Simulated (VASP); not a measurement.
**CuO (Tenorite): band structure with TB-mBJ**

CuO (Tenorite):

```
CELL_PARAMETERS angstrom
2.34185 -1.71130 0.00000
2.34185 1.71130 0.00000
-0.85003 0.00000 5.05787
ATOMIC_POSITIONS crystal
Cu 0.50000 0.00000 0.50000
Cu 0.00000 0.50000 0.00000
O 0.41840 0.58160 0.75000
O 0.58160 0.41840 0.25000
```

* Program: VASP 6.6.1
* Task: band structure
* Functional: TB-mBJ
* Potentials or basis: VASP PAW PBE potentials, release 64 (Cu, O)
* Cutoff: 520 eV
* k mesh: 10 × 10 × 5
* Occupations: fermi-dirac, width 0.05 eV
* Spin: no spin polarisation
* Further INCAR settings: ALGO = Normal; EDIFF = 1e-06; NBANDS = 25

```json
{
 "Band gap along the path": "none (metal or under the smearing width)"
}
```

Levels at the corners of the path, in eV from the Fermi level:
| point | band 13 | band 14 | band 15 | band 16 | band 17 | band 18 | band 19 | band 20 | band 21 | band 22 |
| --- | --- | --- | --- | --- | --- | --- | --- | --- | --- | --- |
| Γ | -2.51 | -2.43 | -2.34 | -2.02 | 0.04 | 0.88 | 2.49 | 7.12 | 9.39 | 14.56 |
| Y | -2.39 | -2.32 | -1.54 | -1.42 | -0.78 | 1.02 | 4.70 | 8.44 | 10.17 | 11.46 |
| Y | -2.39 | -2.32 | -1.54 | -1.42 | -0.78 | 1.02 | 4.70 | 8.44 | 10.17 | 11.46 |
| F | -2.24 | -2.12 | -1.52 | -1.44 | -0.60 | 0.25 | 5.55 | 7.47 | 10.05 | 10.92 |
| F | -2.24 | -2.12 | -1.52 | -1.44 | -0.60 | 0.25 | 5.55 | 7.47 | 10.05 | 10.92 |
| L | -2.00 | -2.00 | -1.52 | -1.52 | -0.27 | -0.27 | 6.51 | 6.51 | 10.37 | 10.37 |
| L | -2.00 | -2.00 | -1.52 | -1.52 | -0.27 | -0.27 | 6.51 | 6.51 | 10.37 | 10.37 |
| I | -2.13 | -2.13 | -1.64 | -1.64 | -0.22 | -0.22 | 7.10 | 7.10 | 10.49 | 10.49 |
| I1 | -2.13 | -2.13 | -1.64 | -1.64 | -0.22 | -0.22 | 7.10 | 7.10 | 10.49 | 10.49 |
| Z | -2.42 | -2.42 | -1.93 | -1.93 | 0.21 | 0.21 | 4.71 | 4.71 | 12.92 | 12.92 |
| Z | -2.42 | -2.42 | -1.93 | -1.93 | 0.21 | 0.21 | 4.71 | 4.71 | 12.92 | 12.92 |
| F1 | -2.24 | -2.12 | -1.52 | -1.44 | -0.60 | 0.25 | 5.55 | 7.47 | 10.05 | 10.92 |
| Y | -2.39 | -2.32 | -1.54 | -1.42 | -0.78 | 1.02 | 4.70 | 8.44 | 10.17 | 11.46 |
| X1 | -2.34 | -2.31 | -1.63 | -1.45 | -1.09 | 0.88 | 6.04 | 8.70 | 9.09 | 11.26 |
| X | -2.34 | -2.31 | -1.63 | -1.45 | -1.09 | 0.88 | 6.04 | 8.70 | 9.09 | 11.26 |
| Γ | -2.51 | -2.43 | -2.34 | -2.02 | 0.04 | 0.88 | 2.49 | 7.12 | 9.39 | 14.56 |
| Γ | -2.51 | -2.43 | -2.34 | -2.02 | 0.04 | 0.88 | 2.49 | 7.12 | 9.39 | 14.56 |
| N | -2.27 | -1.96 | -1.90 | -1.58 | 0.07 | 0.21 | 6.24 | 7.52 | 8.05 | 12.30 |
| M | -2.47 | -2.38 | -1.86 | -1.75 | -0.13 | 0.67 | 6.32 | 7.72 | 9.24 | 9.83 |
| Γ | -2.51 | -2.43 | -2.34 | -2.02 | 0.04 | 0.88 | 2.49 | 7.12 | 9.39 | 14.56 |

Run time: 4.8 min on 1 thread of Intel(R) Xeon(R) 6975P-C (Granite Rapids) (shared host), peak memory 0.33 GiB.

Caveat: the run has no spin polarisation; semilocal functionals often make such compounds metallic where correlation or magnetic order opens a gap, which also shifts bond lengths.
